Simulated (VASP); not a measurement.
The system is AgI.

```xyz
2
Lattice="0.0000 3.2365 3.2365 3.2365 0.0000 3.2365 3.2365 3.2365 0.0000" Properties=species:S:1:pos:R:3 pbc="T T T"
I     4.8548    4.8548    4.8548
Ag    0.0000    0.0000    0.0000
```

Measurements of this composition are mostly on another form, of space group No. 229.

* Program: VASP 6.6.1
* Task: single point
* Functional: PBE
* Potentials or basis: VASP PAW PBE potentials, release 64 (I, Ag)
* Cutoff: 520 eV
* k mesh: 7 × 7 × 7
* Occupations: fermi-dirac, width 0.05 eV
* Spin: no spin polarisation

On this cell: pressure 2.2 GPa; largest force zero by symmetry; band gap on the k mesh 1.34 eV, direct.

The same run follows on a disturbed copy (atoms moved at random, drawn with an rms of 0.05 Å):

```xyz
2
Lattice="0.0000 3.2365 3.2365 3.2365 0.0000 3.2365 3.2365 3.2365 0.0000" Properties=species:S:1:pos:R:3 pbc="T T T"
I     4.8539    4.8442    4.8649
Ag   -0.0463   -0.0280   -0.0167
```

Problem. What changes?

Solution. The energy moves by +2.1 meV/atom; pressure 2.2 GPa; largest force 0.155 eV/Å; band gap on the k mesh 1.31 eV, direct.

Forces in eV/Å, atoms in the order of the input:
```
I   -0.121 -0.059 -0.078
Ag   0.121  0.059  0.078
```

Stress tensor (GPa, compression positive):
```
2.19 0.33 0.24
0.33 2.22 0.53
0.24 0.53 2.21
```

Caveats: spin-orbit coupling is left out, which moves the levels of the heavy elements.

Timing: of two timed runs behind this (PBE single point; inputs of 2 atoms), the shorter took 18 s of wall time and the longer 2.7 min, on one MPI rank of Intel Xeon Platinum 8488C (Sapphire Rapids). Launch command: `mpirun -np 1 vasp_std > vasp.out`. The hosts were shared with other jobs.
